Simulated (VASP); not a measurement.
TiH, 4 atoms in the cell. The structure is tetragonal, space group P4_2/mmc (No. 131). The conventional cell has a = 2.947 Å, b = 2.947 Å, c = 4.568 Å, α = 90.00°, β = 90.00°, γ = 90.00°. Around Ti (site symmetry mmm) lie 4 H at 1.86 Å. Around H (site symmetry -4m2) lie 4 Ti at 1.86 Å. The cell comes from a database or a generator and needn't be the stable form of this composition.

* Program: VASP 6.6.1
* Task: single point
* Functional: PBE
* Potentials or basis: VASP PAW PBE potentials, release 64 (Ti_sv, H)
* Cutoff: 520 eV
* k mesh: 9 × 9 × 6
* Occupations: fermi-dirac, width 0.05 eV
* Spin: no spin polarisation
* Further INCAR settings: ALGO = Normal; EDIFF = 1e-07; NBANDS = 21

Potentials or basis: VASP PAW PBE potentials, release 64 (Ti_sv, H).

Command:

```bash
$ cat potpaw_PBE.64/Ti_sv/POTCAR potpaw_PBE.64/H/POTCAR > POTCAR
$ mpirun -np 1 vasp_std > vasp.out
```

Hardware: 1 thread of Intel(R) Xeon(R) 6975P-C (Granite Rapids), with other jobs on the host.

Problem. How long does it take, and how much memory?

Solution. It took 30 s on 1 thread of Intel(R) Xeon(R) 6975P-C (Granite Rapids) (shared host), peak memory 0.16 GiB. Counts: scf iterations 15, k points 60.
